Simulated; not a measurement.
# TiS: strain energy, fitted

TiS, P-6m2, a = 3.221 Å, c = 3.185 Å. The structure is a Materials Project entry; whether it is the stable form wasn't checked. The program: PBEsol, PAW, 420 eV, Γ-centred 15×15×14 mesh on 2 atoms, Gaussian smearing 0.10 eV; no spin polarisation. Series: biaxial strain in the a-b plane, c and atoms relaxed; x is the strain in per cent. y is the free energy over the unstrained cell, V0 = 14.306 Å³/atom.

```
x (%) y (meV/atom)
 -6.0             ?
 -4.0         43.17
 -2.0         10.35
  0.0          0.00
  2.0          9.73
  4.0         37.72
  6.0         82.09
```

Question: Fit y = c2 x² + c3 x³ to the other rows, turn c2 into a modulus, and predict the missing energy.

Answer: Least squares on the rows shown. y = 2.5291 x² − 0.041622 x³. In eV per unit strain² c2 is 25.29; M is the biaxial modulus (E = M V0 ε²): 25.29 × 160.2 / (14.306) = 283 GPa. At x = -6.0 the fit asked for gives 100.04 meV/atom. The run gave 101.35 meV/atom, so the fit is 1.31 meV/atom too low, 1.3 % of the span of the series, against an rms of 0.07 meV/atom on the fitted rows. The row lies outside the fitted range. With a term in x⁴ added, a fit to the same known rows predicts 100.53 meV/atom, which recovers part of the miss; the known rows don't hold the rest.

Wall time of the runs with 2 atoms in the input, where recorded: PBEsol single point, 4.8 s; PBEsol cell relaxation (6 runs), 15 to 25 s each. They ran on one thread (processor not recorded). Each time covers all that its run computed. The program was a development build.
